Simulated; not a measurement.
**Field gradients of K2Ca2C3O9 from run to run**

Cell of run 1: a measured structure from the Crystallography Open Database (COD) whose atoms were relaxed with PBE, the cell held.

Space group R3:H (No. 146); a = 13.0100, c = 8.6150 Å, γ = 120.00°.

```
site  Wyckoff  site symmetry       x       y       z
  K1       3a             3.  0.0000  0.0000  0.8702
  K2       9b              1  0.2487  0.8977  0.4525
 Ca5       3a             3.  0.0000  0.0000  0.4476
 Ca6       9b              1  0.9369  0.7273  0.2337
  C9       9b              1  0.8063  0.9985  0.6121
 C12       9b              1  0.4740  0.1936  0.4588
 O15       9b              1  0.7289  0.0051  0.7011
 O18       9b              1  0.0829  0.1627  0.6375
 O21       9b              1  0.9267  0.7807  0.4989
 O24       9b              1  0.6287  0.5371  0.4262
 O27       9b              1  0.4564  0.2550  0.3549
 O30       9b              1  0.0960  0.9340  0.2643
```

One atom of each set is listed; the run and its k-mesh use a cell of 32 atoms with edges of 8.04, 8.04, 8.04 Å.

All runs are DFT with the program (plane waves and PAW, scalar-relativistic unless spin–orbit coupling is named, Γ-centred meshes, Fermi–Dirac smearing where given) in this cell.

Run 1: PBE, atoms relaxed; 420 eV, 3×3×3 k-points, smearing 0.02 eV.
Run 2: r2SCAN, at the relaxed atoms; 500 eV, 3×3×3 k-points, smearing 0.02 eV.
Run 3: PBE, at the relaxed atoms; 350 eV, 3×3×3 k-points, smearing 0.02 eV; this cutoff lies below the one recommended for these PAW files.

```
run   O18 V_zz (η)  O21 V_zz (η)  O27 V_zz (η)
  1  -11.72 (0.93)  11.85 (0.94)  11.59 (0.91)
  2              ?             ?             ?
  3  -11.58 (0.93)  11.71 (0.93)  11.46 (0.90)
```

V_zz in 10²¹ V/m²; 3 of the 12 sets of like atoms are followed.

Question: Estimate the row of run 2.

Answer: O18: -12.16 (0.94); O21: 12.36 (0.92); O27: 12.11 (0.88). It lies nearest to run 1, from whose tensors on these sites it differs by 0.53 at most (largest principal value of the difference, on O21). Taken one at a time, the functional (r2SCAN with its higher cutoff) moves the tensors on these sites by up to 0.53 (largest principal value of the change, on O21), the cutoff by 0.14 (O18).

In run 2 the atoms aren't at the calculated equilibrium (largest force 0.52 eV/Å).

Time and hardware: 3 timed runs behind this (inputs of 32 atoms) took 46 s to 3.8 min of wall time each, on one thread of Arm Neoverse V2. Launch command: `dft run input.yaml --threads 1 --pin off --max-ram 3072MiB --backend cpu --events-out ev --progress --plain --runs-dir out`. The hosts were shared, so the times are rough. The program was a development build.
